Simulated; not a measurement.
How far is PAW off for LiTiS2?

```
CELL_PARAMETERS angstrom
3.40790 0.00000 0.00000
-1.70395 2.95133 0.00000
0.00000 0.00000 5.69890
ATOMIC_POSITIONS crystal
Li 0.00000 0.00000 0.50000
Ti 0.00000 0.00000 0.00000
S 0.33333 0.66667 0.25000
S 0.66667 0.33333 0.75000
```

Atoms are numbered in the order listed.

The cell comes from COD entry 1508368, which wasn't checked; take it as a given geometry. Its inner coordinates are ideal values, not refined ones.

Spin polarisation is left out, and whether a magnetic state lies lower isn't shown here.

Methods: DFT, PBE, PAW with the program's default frozen-core files, scalar-relativistic; DFT, PBE, all-electron LAPW, scalar-relativistic.

For PAW: a Γ-centred 11×11×6 k mesh, Fermi–Dirac smearing of 0.05 eV, cutoff 420 eV, no spin polarisation. LAPW targets a basis error of 1 meV/atom. The runs share mesh, smearing and spin set-up. Plane-wave (PAW) pressures include the program's estimate of the Pulay term.

Stress and pressure are positive in compression.

Levels count from the Fermi level.

PAW results:

| quantity | PAW |
| --- | --- |
| pressure (GPa) | 8.59 |
| stress xx (GPa) | 5.79 |
| stress zz (GPa) | 14.20 |
| force on S3, z (eV/Å) | 0.115 |
| highest filled level at M (eV) | -0.541 |
| lowest empty level at M (eV) | 1.272 |
| highest filled level at Γ (eV) | -1.202 |
| lowest empty level at Γ (eV) | 0.123 |
| highest filled level at H (eV) | -3.379 |
| lowest empty level at H (eV) | 0.796 |

(1) What does LAPW (all electrons) give for the same quantities?

Results:

(1) 
```tsv
quantity	LAPW
pressure (GPa)	8.59
stress xx (GPa)	5.79
stress zz (GPa)	14.18
force on S3, z (eV/Å)	0.118
highest filled level at M (eV)	-0.542
lowest empty level at M (eV)	1.273
highest filled level at Γ (eV)	-1.202
lowest empty level at Γ (eV)	0.124
highest filled level at H (eV)	-3.379
lowest empty level at H (eV)	0.796
```

Time and hardware: of two timed runs behind this (inputs of 4 atoms), the shorter took 36 s of wall time and the longer 55 s, on one thread of Arm Neoverse V1. Launch command: `dft run input.yaml --threads 1 --pin off --max-ram 3072MiB --backend cpu --events-out ev --progress --plain --runs-dir out`. The hosts were shared, so the times are rough. The program was a development build.
